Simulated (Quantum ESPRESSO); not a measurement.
# DyAl under changes of volume

One of the cells (22.550 Å³/atom); the others are scaled copies at fixed shape and fractional positions:

```
CELL_PARAMETERS angstrom
3.55951 0.00000 0.00000
0.00000 3.55951 0.00000
0.00000 0.00000 3.55951
ATOMIC_POSITIONS crystal
Dy 0.50000 0.50000 0.50000
Al 0.00000 0.00000 0.00000
```

The cell comes from a database or a generator and needn't be the stable form of this composition.

| Item | Value |
| --- | --- |
| Program | Quantum ESPRESSO 7.5 |
| Functional | PBE |
| Potentials or basis | SSSP 1.3 efficiency PBE |
| Cutoff | 748 eV |
| Density cutoff | 5987 eV |
| k mesh | 8 × 8 × 8 |
| Occupations | fermi-dirac, width 0.05 eV |
| Spin | collinear spin, ferromagnetic start |
| Starting moments | [5.0, 0.0] μB |

```csv
volume (Å³/atom),energy over the lowest point (meV/atom),pressure (GPa)
21.629,30.96,5.4
22.090,?,?
22.550,8.25,2.6
23.010,2.53,1.4
23.470,0.00,0.3
```

What does the run at 22.090 Å³/atom give?

Energy over the lowest point 17.59 meV/atom; pressure 3.9 GPa.

Worked out: A Birch-Murnaghan fit of order 2 (a polynomial in V^(-2/3)) to the other rows has its minimum at 23.62 Å³/atom, just outside them, with B0 = V·E''(V) = 51 GPa. It gives 17.61 meV/atom at 22.090 Å³/atom, against the run's 17.59, and -dE/dV = 3.9 GPa, against 3.9.

Energies are extrapolated to zero smearing.

Caveats: the magnetic or orbital state may not be the lowest; without U or exact exchange the f levels are misplaced, which can close gaps and shift moments and volumes.

Cost: 5 timed runs behind this (PBE single point; inputs of 2 atoms) took 1.8 to 2.1 min of wall time each (median 1.9 min), on one thread of Intel Xeon Platinum 8488C (Sapphire Rapids). Launch command: `OMP_NUM_THREADS=1 pw.x -in pw.in > pw.out`. The hosts were shared, so the times are rough.
